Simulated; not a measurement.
**What DFT gives for YBi2IO4**

```
Bi Y I O
1.0
     3.91236    0.00000    0.00000
     0.00000    3.91236    0.00000
     0.00000    0.00000    9.58792
Bi Y I O
2 1 1 4
Direct
  0.50000 0.50000 0.74140
  0.50000 0.50000 0.25860
  0.00000 0.00000 0.00000
  0.00000 0.00000 0.50000
  0.50000 0.00000 0.85800
  0.00000 0.50000 0.85800
  0.50000 0.00000 0.14200
  0.00000 0.50000 0.14200
```

The numbers come from plane-wave PAW DFT: PBE, no spin polarisation, 420 eV, 7×7×3 Γ-centred k points, fermi-dirac occupations (width 0.0161 eV). Nothing was relaxed.

(1) Is the cell too large or too small?

(2) What do density and ELF say about some of the short contacts?

(3) What is the character of the valence top and the conduction bottom?

(4) Metal or insulator? Give the gap.

(5) Where is the largest force?

Origin: a database entry at a rescaled volume. Caveats: no spin-orbit coupling, which can shift this gap by tenths of an eV.

## Answers

(1) The pressure is 2.3 GPa (compression positive), so with the atoms held at these fractions the cell would first expand.

(2) Bi–O at 2.25 Å: least valence density 0.53 e/Å³ and ELF 0.25 there. Y–O at 2.38 Å: least valence density 0.34 e/Å³ and ELF 0.15 there. I–Bi at 3.61 Å: least valence density 0.10 e/Å³ and ELF 0.14 there, a closed-shell (ionic or weak) contact. Both are smooth PAW fields, read partly inside the augmentation spheres.

(3) Within 0.7 eV of the edges, the states project mainly on O p (45 %) and I p (43 %) below the gap and on Bi p (74 %) above it.

(4) The gap is 1.53 eV, indirect (the least direct gap found is 1.97 eV). A semilocal functional usually gives too small a gap.

(5) The largest is on O7 (and as large on other atoms): 0.14 eV/Å, components (0.00, 0.00, 0.14). It makes 60° with the line to a nearest neighbour, Bi2 at 2.25 Å.

The run behind this (8 atoms in its input) took 69 s of wall time on one thread (processor not recorded). The program was a development build.
